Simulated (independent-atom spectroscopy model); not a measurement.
Simulated ion backscattering from a thin film (Rutherford cross sections with L'Ecuyer screening, mean atomic weights, no energy loss or resonances); ideal resolution, and atoms about as light as the ion give no peak. Conditions: 0.2 MeV ¹H ions, scattering angle 150°.

Question: Which composition gives this spectrum?

```
energy (keV)  relative intensity
       181.7                15.8
       186.0                25.2
       190.7               100.0
```

In this model the signal per atom, relative to the largest, is 0.317 for the peak at 181.7, 0.503 for the peak at 186.0, 1.00 for the peak at 190.7.

A. KCr₅Se₈
B. K₂Cr₃Se₂
C. K₂Cr₂Se
D. KCrSe₂

Answer: D. Assignments: 181.7 K, 186.0 Cr, 190.7 Se. Intensity over signal per atom gives K 15.8/0.317 ≈ 50, Cr 25.2/0.503 ≈ 50, Se 100.0/1.00 ≈ 100, in the ratio 1 : 1 : 2.
